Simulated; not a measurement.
Runs of the program on TePt. Symmetry: P6_3/mmc, No. 194, hexagonal system. Conventional cell: a = 4.263 Å, b = 4.263 Å, c = 5.662 Å, α = 90.00°, β = 90.00°, γ = 120.00°. Around Pt (site symmetry -3m) lie 2 Pt at 2.83 Å and 6 Te at 2.84 Å. Te (site symmetry -6m2) is surrounded by 6 Pt at 2.84 Å. Measurements of this composition are mostly on another form, of space group No. 166.

| task | level | potentials or basis | U | cell | k mesh | cutoff (eV) | smearing | points for each segment of the path | hubbard projectors | double counting | screening (1/Å) | share of exact exchange | mesh quality | gap on the mesh (eV) | pressure (GPa) |
| --- | --- | --- | --- | --- | --- | --- | --- | --- | --- | --- | --- | --- | --- | --- | --- |
| single point | PBEsol | built-in PAW | - | as given | 7 × 7 × 5 | 420 | gaussian 0.1 eV | - | - | - | - | - | not flagged | none | -4.9 |
| band structure | PBEsol+U | built-in PAW | Pt d U = 4 eV | as given | 7 × 7 × 5 | 420 | fermi-dirac 0.05 eV | 14 | ortho-atomic (the default) | fll (the default) | - | - | not flagged | none | -4.8 |
| band structure | PBEsol+U | built-in PAW | Pt d U = 8 eV | as given | 7 × 7 × 5 | 420 | fermi-dirac 0.05 eV | 14 | ortho-atomic (the default) | fll (the default) | - | - | not flagged | none | -3.9 |
| single point | PBE0 | built-in PAW | - | as given | 6 × 6 × 4 | 420 | fermi-dirac 0.05 eV | - | - | - | - | - | not flagged | none | - |
| band structure | PBEsol+U | built-in PAW | Pt d U = 2 eV | as given | 7 × 7 × 5 | 420 | fermi-dirac 0.05 eV | 14 | ortho-atomic (the default) | fll (the default) | - | - | not flagged | none | -5.0 |
| band structure | PBEsol+U | built-in PAW | Pt d U = 6 eV | as given | 7 × 7 × 5 | 420 | fermi-dirac 0.05 eV | 14 | ortho-atomic (the default) | fll (the default) | - | - | not flagged | none | (a) |
| single point | HSE06 form with a typed share of exact exchange | built-in PAW | - | as given | 4 × 4 × 3 | 420 | fermi-dirac 0.05 eV | - | - | - | 0.2 | 0.25 | coarse | none | - |
| band structure | HSE06 | built-in PAW | - | as given | 6 × 6 × 4 | 420 | fermi-dirac 0.05 eV | 4 | - | - | - | - | not flagged | none | - |
| relaxation of cell and atoms | PBE0 | built-in PAW | - | relaxed | 4 × 4 × 4 | 420 | fermi-dirac 0.05 eV | - | - | - | - | - | coarse | none | - |
| band structure | PBEsol | built-in PAW earlier set | - | as given | 7 × 7 × 5 | 640 | fermi-dirac 0.05 eV | 14 | - | - | - | - | not flagged | none | -4.9 |
| band structure | PBEsol+U | built-in PAW | Pt d U = 5 eV | as given | 7 × 7 × 5 | 420 | fermi-dirac 0.05 eV | 14 | ortho-atomic (the default) | fll (the default) | - | - | not flagged | none | (b) |

Alike in all rows: no spin polarisation.

Q: Estimate the missing entries.

A: (a) -4.5; (b) -4.6.

Caveats: some runs use coarse meshes; the PAW data sets come from PBE, with cores solved anew for the run's functional, which leaves a small shift of forces and pressure; U without spin polarisation on a metal has little footing (some runs); the U is typed as a test and isn't derived for this compound (some runs); the plane-wave basis is chosen anew once the cell has moved, so the energies of steps on either side of that aren't comparable (some runs).

A k mesh can miss the band edges, and the runs leave out spin-orbit coupling on Pt, Te.

A gap of «none» marks a metal or a gap under the smearing width.

Not every run made on this cell is shown here.

Cost: 11 timed runs behind this (inputs of 4 atoms) needed 4.3 s to 1.8 min of wall time each (median 7.3 s), on 1 to 2 threads of various AMD EPYC, Arm Neoverse and Intel Xeon processors, plus one NVIDIA H100 GPU for 3 of the runs. For example: PBEsol single point, 4.3 s on one thread; PBEsol+U band structure (5 runs), 5.3 to 7.3 s each on 2 threads; PBEsol band structure, 22 s on 2 threads; PBE0 single point, 31 s on one NVIDIA H100 GPU, with 2 threads; PBE0 cell relaxation, 59 s on one NVIDIA H100 GPU, with 2 threads; HSE06 band structure, 1.8 min on one NVIDIA H100 GPU, with 2 threads. Each time covers all that its run computed. The hosts were shared, so the times are rough. The program was a development build.
